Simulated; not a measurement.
All numbers below come from an electronic-structure code, DFT PBE, scalar-relativistic, plane waves, PAW. All cells share a 420 eV cutoff and Γ-centred k meshes spaced at most about 0.3 Å⁻¹ (about 0.25 or finer for metals, 2π included). No spin polarisation.

Each guess is relaxed in cell and atoms at zero pressure, on a coarse mesh first where it starts far from rest and then on a converged one. The steps can't lower the symmetry of the start, but it can rise. Energies are static (0 K, no zero-point motion).

Two unrelaxed guesses for Al₂Cu:

A.

Space group Cmcm (No. 63). a = 8.331 Å, b = 4.810 Å, c = 4.394 Å, α = 90.00°, β = 90.00°, γ = 90.00°
| atom | site | symmetry | x | y | z |
| --- | --- | --- | --- | --- | --- |
| Al | 8g | ..m | 0.1667 | 0.1667 | 0.2500 |
| Cu | 4c | m2m | 0.5000 | 0.1667 | 0.2500 |

B.

Space group P4 (No. 75). a = 3.956 Å, b = 3.956 Å, c = 6.066 Å, α = 90.00°, β = 90.00°, γ = 90.00°
| atom | site | symmetry | x | y | z |
| --- | --- | --- | --- | --- | --- |
| Al | 4d | 1 | 0.0940 | 0.6844 | 0.8383 |
| Cu | 1b | 4.. | 0.5000 | 0.5000 | 0.9802 |
| Cu | 1b | 4.. | 0.5000 | 0.5000 | 0.5100 |

Question: Which guess leads to the lower structure, and by how much?

Answer: A ends lower, by 0.58 eV/atom. A: Cmcm at 14.7 Å³/atom → Cmcm at 14.8 Å³/atom; B: P4 at 15.8 Å³/atom → P4/m at 24.0 Å³/atom. Counting all near atoms (those within 1.25 times the shortest distance at each site), the end of A has Al 12, Cu 12 and the end of B has Al 7, Cu 6. End of A. Conventional cell: a = 8.282 Å, b = 4.676 Å, c = 4.575 Å. Al has 5 Cu at 2.64–2.81 Å and 7 Al at 2.67–2.88 Å; Cu has 10 Al at 2.64–2.81 Å and 2 Cu at 2.81 Å. End of B. Conventional cell: a = 5.477 Å, c = 4.797 Å. Around Al lie 2 Cu at 2.47 Å, 3 Al at 2.69–2.78 Å and 2 Al at 3.00 Å; Cu has 1 Cu at 2.26 Å, 4 Al at 2.47 Å and 1 Cu at 2.53 Å.

Ends held by symmetry can be saddle points. Neither end is the lowest form computed: that has the fluorite type, space group Fm-3m (No. 225), is reached from a Materials Project cell (its symmetry changed) and lies 155 meV/atom below the better end. Some candidate types were left out of the draw beforehand, so a known form may be missing.
